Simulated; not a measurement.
# HgSe: equation of state with LDA

Crystal: HgSe.

```
CELL_PARAMETERS angstrom
0.00000 2.90461 2.90461
2.90461 0.00000 2.90461
2.90461 2.90461 0.00000
ATOMIC_POSITIONS crystal
Hg 0.00000 0.00000 0.00000
Se 0.50000 0.50000 0.50000
```

Measurements of this composition are mostly on another form, of space group No. 216.

| Item | Value |
| --- | --- |
| Program | unnamed code |
| Task | equation of state |
| Functional | LDA |
| Potentials or basis | all-electron LAPW, scalar-relativistic |
| Basis error allowed | 0.001 eV/atom |
| k mesh | 8 × 8 × 8 |
| Occupations | fermi-dirac, width 0.05 eV |
| Spin | no spin polarisation |

* Equilibrium volume: 22.10 Å³/atom (rough: see the caveat)
* Bulk modulus: 80 GPa (rough)

Energy against volume, from the lowest point:
```tsv
volume (Å³/atom)	energy (meV/atom)
23.035	0.00
23.525	11.11
24.015	25.86
24.506	43.76
24.996	64.41
25.486	87.43
25.976	112.48
```

All runs of the series together: 75 s on 1 thread of AMD EPYC 7R43 64-Core Processor (Zen 3), on a shared host.

Caveat: the minimum lies near or beyond the end of the volumes run. The run has no spin-orbit coupling, so splittings on Hg are missing.
